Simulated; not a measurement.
## ZrB under changes of volume

One of the cells (12.568 Å³/atom); the others are scaled copies at fixed shape and fractional positions:

```
Zr B
1.0
     0.00000    2.32500    2.32500
     2.32500    0.00000    2.32500
     2.32500    2.32500    0.00000
Zr B
1 1
Cartesian
  0.0000 0.0000 0.0000
  2.3250 2.3250 2.3250
```

* Program: an electronic-structure code
* Functional: PBEsol
* Potentials or basis: all-electron LAPW, scalar-relativistic
* Cutoff: 266 eV (chosen from the basis error)
* Basis error allowed: 0.0005 eV/atom
* k mesh: 10 × 10 × 10
* Occupations: fermi-dirac, width 0.05 eV
* Spin: no spin polarisation

| volume (Å³/atom) | energy over the lowest point (meV/atom) | pressure (GPa) |
| --- | --- | --- |
| 11.814 | 281.07 | 48.0 |
| 12.065 | 211.27 | 41.2 |
| 12.317 | 151.71 | 34.9 |
| 12.568 | 101.56 | 29.2 |
| 12.819 | 60.03 | 24.0 |
| 13.071 | ? | ? |
| 13.322 | 0.00 | 14.7 |

Question: What does the run at 13.071 Å³/atom give?

Answer: Energy over the lowest point 26.40 meV/atom; pressure 19.1 GPa.

Worked out: A Birch-Murnaghan fit of order 3 (a polynomial in V^(-2/3)) to the other rows has no minimum within the range. It gives 26.33 meV/atom at 13.071 Å³/atom, against the run's 26.40, and -dE/dV = 19.1 GPa, against 19.1.

Energies are extrapolated to zero smearing.

Timing: 7 timed runs behind this (PBEsol single point; inputs of 2 atoms) took 5.5 to 6.2 s of wall time each (median 6.1 s), on one thread of Arm Neoverse V2. Launch command: `dft run input.yaml --threads 1 --pin off --max-ram 3072MiB --backend cpu --events-out ev --progress --plain --runs-dir out`. The hosts were shared with other jobs. The program was a development build.
